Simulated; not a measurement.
Write the native input for the program that does the following.

* Task: relaxation of cell and atoms
* Functional: LDA
* Potentials or basis: built-in PAW
* Cutoff: 420 eV (not typed: the program's choice for these potentials)
* k mesh: 9 × 9 × 9
* Occupations: fermi-dirac, width 0.05 eV
* Spin: no spin polarisation

Crystal: CaGe2Pd2.

```
Pd Ge Ca
1.0
    -2.15458    2.15458    5.05605
     2.15458   -2.15458    5.05605
     2.15458    2.15458   -5.05605
Pd Ge Ca
2 2 1
Direct
  0.25000 0.75000 0.50000
  0.75000 0.25000 0.50000
  0.62379 0.62379 0.00000
  0.37621 0.37621 0.00000
  0.00000 0.00000 0.00000
```

The cell is a database's computed one.

The input as run:

input.yaml

```yaml
crystal:
  lattice:
    - [-2.1545804327, 2.1545804327, 5.0560525547]
    - [2.1545804327, -2.1545804327, 5.0560525547]
    - [2.1545804327, 2.1545804327, -5.0560525547]
  atoms:
    - { symbol: Pd, position: [0.25, 0.75, 0.5] }
    - { symbol: Pd, position: [0.75, 0.25, 0.5] }
    - { symbol: Ge, position: [0.6237858, 0.6237858, 0.0] }
    - { symbol: Ge, position: [0.3762142, 0.3762142, 0.0] }
    - { symbol: Ca, position: [0.0, 0.0, 0.0] }
hamiltonian:
  xc: lda
  pseudopotentials: { kind: paw }
kpoints:
  mp_grid: { grid: [9, 9, 9] }
scf:
  occupations: { method: fermi_dirac, width: 0.05 }
output:
  forces: true
  stress: true
  eigenvalues: true
  write_density: true
  write_potential: true
  elf: true
  volumetric_format: npy
relax:
  f_tol: 0.01
  max_steps: 40
  cell: { stress_tol: 0.05 }
```

Potentials or basis: built-in PAW.

Run with:

```sh
$ dft run input.yaml --threads 2 --pin off --max-ram 5632MiB --backend cpu --events-out ev --progress --plain --runs-dir out
```

It gave:

```yaml
Relaxed_volume: 17.79 Å³/atom
Relaxed_cell: a = 5.848 Å, b = 5.848 Å, c = 5.848 Å, α = 137.89°, β = 137.89°, γ = 61.08°
Space_group_after_relaxing_to_0.05_Å: I4/mmm (No. 139)
Energy_gained_by_relaxing: 17.3 meV/atom
Ionic_steps: 6
Pressure_after_relaxing: 0.0 GPa
Largest_force_after_relaxing: 0.005 eV/Å
Band_gap_on_the_k_mesh: none (metal or under the smearing width)
```

Caveat: the plane-wave basis is chosen anew once the cell has moved, so the energies of steps on either side of that aren't comparable; the PAW data sets come from PBE, with cores solved anew for the run's functional, which leaves a small shift of forces and pressure.

It took 62 s on 2 threads of Arm Neoverse V1, on a shared host, peak memory 0.55 GiB.
